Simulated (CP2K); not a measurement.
Runs of CP2K 2026.2 on AlP. All rows change the cell; the cell of one of them follows. It takes space group F-43m (No. 216, cubic). The conventional cell has a = 5.451 Å, b = 5.451 Å, c = 5.451 Å, α = 90.00°, β = 90.00°, γ = 90.00°. P (site symmetry -43m) has 4 Al at 2.36 Å as nearest neighbours. Al (site symmetry -43m) is surrounded by 4 P at 2.36 Å. 

| cell | gap on the mesh (eV) | pressure (GPa) | largest force (eV/Å) |
| --- | --- | --- | --- |
| strain_c = 0 | 1.64 | 2.8 | - |
| strain_c = 0.06 | 1.63 | -1.7 | 0.34 |
| strain_c = -0.02 | 1.54 | 4.8 | 0.24 |
| strain_c = -0.04 | 1.43 | 7.1 | (b) |
| strain_c = 0.04 | 1.64 | -0.4 | 0.28 |
| strain_c = 0.02 | 1.65 | (a) | 0.17 |

Alike in all rows: task band structure; level PBE; potentials or basis POTENTIAL_UZH P GTH-PBE-q5, Al GTH-PBE-q3; TZVP-MOLOPT-PBE-GTH basis; no spin polarisation; k mesh 8 × 8 × 8; smearing fermi-dirac 0.05 eV.

Problem. Estimate the missing entries.

Solution. (a) 1.1; (b) 0.56.

Caveats: the basis of atomic orbitals isn't converged, which shifts pressures, moduli and gaps.

Timing: 6 timed runs behind this (PBE band structure; inputs of 2 atoms) took 29 to 32 s of wall time each (median 30 s), on one thread of Arm Neoverse V1. Launch command: `OMP_NUM_THREADS=1 cp2k.psmp -i alp_bands.inp -o alp_bands.out`. The hosts were shared with other jobs.
